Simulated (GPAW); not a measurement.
HgS:

```xyz
2
Lattice="0.0000 2.7908 2.7908 2.7908 0.0000 2.7908 2.7908 2.7908 0.0000" Properties=species:S:1:pos:R:3 pbc="T T T"
Hg    0.0000    0.0000    0.0000
S     2.7908    2.7908    2.7908
```

Measurements of this composition are mostly on another form, of space group No. 152.

* Program: GPAW 26.7.0
* Task: relaxation of cell and atoms
* Functional: RPBE
* Dispersion: D3(BJ)
* Potentials or basis: the program's PAW data sets (release 1.2.1) made for this functional
* Cutoff: 600 eV
* Basis: pw
* k mesh: 8 × 8 × 8
* Occupations: fermi-dirac, width 0.05 eV
* Spin: no spin polarisation

At the start: pressure -13.4 GPa; volume 21.74 Å³/atom.

How do energy, volume and symmetry change on relaxing?

Over 24 steps the energy falls by 181.4 meV/atom and the volume is 18.11 Å³/atom (-16.7 %); space group Fm-3m (No. 225, to 0.05 Å).

The path:
```
step  energy change (eV)  largest force (eV/Å)  pressure (GPa)  volume (Å³)
   1              0.0000                0.0000          -13.39        43.47
   2             -0.0933                0.0000          -12.21        42.30
   3             -0.2363                0.0000           -9.29        40.18
   4             -0.3476                0.0000           -3.69        37.51
   5             -0.3400                0.0000            5.19        34.78
   6             -0.3423                0.0000            4.89        34.86
   7             -0.3465                0.0000            4.33        35.00
   8             -0.3516                0.0000            3.53        35.21
   9             -0.3566                0.0000            2.58        35.47
  10             -0.3605                0.0000            1.53        35.77
  11             -0.3625                0.0000            0.44        36.09
  12             -0.3622                0.0000           -0.62        36.43
  13             -0.3622                0.0000           -0.61        36.42
  14             -0.3622                0.0000           -0.60        36.42
  15             -0.3622                0.0000           -0.58        36.41
  16             -0.3623                0.0000           -0.55        36.40
  17             -0.3623                0.0000           -0.51        36.39
  18             -0.3623                0.0000           -0.47        36.38
  19             -0.3624                0.0000           -0.42        36.36
  20             -0.3624                0.0000           -0.36        36.34
  21             -0.3627                0.0000           -0.29        36.32
  22             -0.3627                0.0000           -0.20        36.29
  23             -0.3627                0.0000           -0.11        36.26
  24             -0.3628                0.0000            0.01        36.23
```

Final structure:
```
CELL_PARAMETERS angstrom
0.00000 2.62625 2.62625
2.62625 0.00000 2.62625
2.62625 2.62625 0.00000
ATOMIC_POSITIONS crystal
Hg 0.00000 0.00000 0.00000
S 0.50000 0.50000 0.50000
```

Caveat: the real-space grid changes only in steps as the cell moves; the volume moved by over 15 % at a fixed basis, so the end points are rough; pairwise dispersion overbinds metals, which lowers pressure and volume.

Timing: the RPBE+D3(BJ) cell relaxation behind this (2 atoms in its input) needed 3.7 min (wall time) on one thread of Arm Neoverse V2. The host was shared, so the time is rough.
